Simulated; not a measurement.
Theory: DFT PBE, scalar-relativistic, plane waves, PAW. Settings: cutoff 420 eV, Γ-centred meshes no coarser than 0.19 Å⁻¹ for metals and 0.3 Å⁻¹ for insulators (2π included), Gaussian smearing.

All energies are static (0 K, no zero-point motion). The comparison covers the computed candidates alone. For metals, differences of a few meV/atom aren't resolved. Spin–orbit coupling is left out. No run is spin-polarised.

20 distinct structures were compared, and only named types are asked about.

Task: Which is lower for Hf, the beta-tungsten (A15) or the dhcp structure, and by how much?

Result: The dhcp structure, by 196 meV/atom. It takes 22.7 Å³/atom against 22.5.

Task: Which is lower for Hf, the beta-tungsten (A15) or the omega structure, and by how much?

Result: The omega structure, by 202 meV/atom. It takes 22.3 Å³/atom against 22.5.

Task: Which is lower for Hf, the samarium (9R) or the fcc structure, and by how much?

Result: The samarium (9R) structure, by 40 meV/atom. It takes 22.6 Å³/atom against 22.5.

Run times: 38 of the runs behind this (PBE cell relaxation) took 5.6 s to 7.2 min of wall time each (median 65 s), on 1 to 8 threads of various AMD EPYC, Arm Neoverse and Intel Xeon processors (where recorded). Some hosts were shared with other jobs. The program was a development build.
